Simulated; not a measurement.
# Polymorphs of Ti5Ge3

The calculation used DFT PBE, scalar-relativistic, plane waves, PAW. Settings: cutoff 420 eV, Γ-centred meshes spaced at most about 0.3 Å⁻¹, and about 0.25 Å⁻¹ or finer for metals (2π included), Gaussian smearing. No spin polarisation.

The zero of energy is the elements' standard structures at the same level; no fitted shifts are applied.

All energies are static (0 K, no zero-point motion). Larger cells and other orderings weren't all tried, so the list isn't exhaustive.

Invented guesses and database cells were relaxed alike, and ends that match in structure were merged. ΔE counts from the first row. Coordination counts Ge atoms around Ti (those within 1.25 times the shortest such distance or 1.15 times the sum of covalent radii; a plus sign parts nearer from farther groups; a slash parts the counts of unlike sites). The ends were matched against large subsets of the Crystallography Open Database and the Materials Project, so a missing match doesn't prove that a structure is unreported.

```tsv
#	reached from	type and space group	atoms	Å³/atom	coordination	ΔE (meV/atom)	gap on mesh (eV)	in databases
1	a cell as deposited in COD	P6_3/mcm (No. 193)	16	16.2	Ti 5/6	0	0.00	COD
2	a cell proposed by chemical analogy	I4/mcm (No. 140)	16	16.1	Ti 4/6	31	0.00	no match
3	a cell proposed by chemical analogy	I4/mcm (No. 140)	16	16.2	Ti 5/4+2	69	0.00	no match
```

The lowest: Space group P6_3/mcm (No. 193), hexagonal, a = 7.583 Å, c = 5.218 Å. Ti on a site of symmetry 32 is surrounded by 2 Ti at 2.61 Å, 6 Ge at 2.68 Å and 6 Ti at 3.17 Å; Ti on a site of symmetry m2m has 5 Ge at 2.59–2.81 Å and 10 Ti at 3.17–3.29 Å; Ge has 9 Ti at 2.59–2.81 Å and 2 Ge at 3.10 Å. Its energy over the elements is −0.70 eV/atom. It is a structure that the Crystallography Open Database (COD) lists.

```
CELL_PARAMETERS angstrom
7.58341 0.00000 0.00000
-3.79170 6.56743 0.00000
0.00000 0.00000 5.21758
ATOMIC_POSITIONS crystal
Ti 0.33333 0.66667 0.00000
Ti 0.66667 0.33333 0.50000
Ti 0.66667 0.33333 0.00000
Ti 0.33333 0.66667 0.50000
Ti 0.25055 0.00000 0.25000
Ti 0.25055 0.25055 0.75000
Ti 0.00000 0.25055 0.25000
Ti 0.74945 0.00000 0.75000
Ti 0.74945 0.74945 0.25000
Ti 0.00000 0.74945 0.75000
Ge 0.61051 0.00000 0.25000
Ge 0.61051 0.61051 0.75000
Ge 0.00000 0.61051 0.25000
Ge 0.38949 0.00000 0.75000
Ge 0.38949 0.38949 0.25000
Ge 0.00000 0.38949 0.75000
```

The second: Space group I4/mcm (No. 140), tetragonal, a = 10.059 Å, c = 5.080 Å. Around Ti on a site of symmetry m lie 4 Ge at 2.67–2.70 Å, 3 Ti at 2.85–3.00 Å, 2 Ge at 2.92 Å and 6 Ti at 3.19–3.33 Å; Ti on a site of symmetry -42m has 2 Ti at 2.54 Å, 4 Ge at 2.63 Å and 8 Ti at 3.19 Å; Ge on a site of symmetry 422 is surrounded by 2 Ge at 2.54 Å and 8 Ti at 2.68 Å; around Ge on a site of symmetry m2m lie 6 Ti at 2.63–2.70 Å and 4 Ti at 2.92 Å. Counting Ge atoms around Ti, the first has Ti 5/6 and the second has Ti 4/6. The second holds Ge–Ge chains (shortest 2.54 Å); in the first the shortest Ge–Ge distance is 3.10 Å. Cells relaxed within their symmetry can be saddle points. Some structure types and database cells were kept out of the candidates from the start, so a known form may be missing.
